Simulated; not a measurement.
YN: what symmetry allows forces and stress to be

```yaml
crystal:
  lattice:
    - [0.01647, 2.69931, 2.65959]
    - [2.71626, -0.00048, 2.67654]
    - [2.71578, 2.71578, 0.00000]
  atoms:
    - { symbol: Y, position: [0.95201, 0.02560, 0.01120] }
    - { symbol: N, position: [0.79799, 0.72440, 0.73880] }
```

All numbers below come from DFT PBE, scalar-relativistic, plane waves, PAW.

Settings: cutoff 420 eV, Γ-centred mesh 10×10×10 on the computed 2-atom cell, Gaussian smearing of 0.02 eV; no spin polarisation.

This distorted cell has space group Cm, with 2 operations.

Q: Without a calculation: in which directions can each atom feel a force?

A: A force must be left unchanged by every operation that keeps its atom in place, so it lies in the space that those operations leave fixed. Atoms that the group maps onto each other feel forces of one size.
```
atom site symmetry operations at the site equivalent to atom allowed force (Cartesian)
  Y1              m                       2                   1  in the plane normal to (0.71, 0.71, 0.00)
  N2              m                       2                   2  in the plane normal to (0.71, 0.71, 0.00)
```

That leaves 4 independent force components of 6, tied by 2 conditions that the forces sum to zero, so 2 remain. A relaxation in this cell that keeps the symmetry moves the atoms in these directions alone.

Q: And the stress tensor?

A: It must be invariant under the point group, which leaves 4 independent components: xx = yy. Further linear relations between components hold in this frame.

Q: Do the computed values obey this?

A: Yes. Forces (eV/Å):
```
Y1  -0.956  0.956  0.123
N2   0.956 -0.956 -0.123
```

Stress (GPa, compression positive, xx yy zz yz xz xy): -4.26 -4.26 -2.73 -2.39 2.39 0.51. The program imposes the same operations on density, forces and stress, so this confirms the analysis and is no independent test of the calculation.

This zinc-blende form isn't the usual stable structure of the compound.

The PBE single point behind this (2 atoms in its input) took 24 s of wall time on one thread (processor not recorded). The command was `dft run input.yaml --threads 1 --pin off --max-ram 1331MiB --backend cpu --events-out ev --progress --plain --runs-dir out`. The program was a development build.
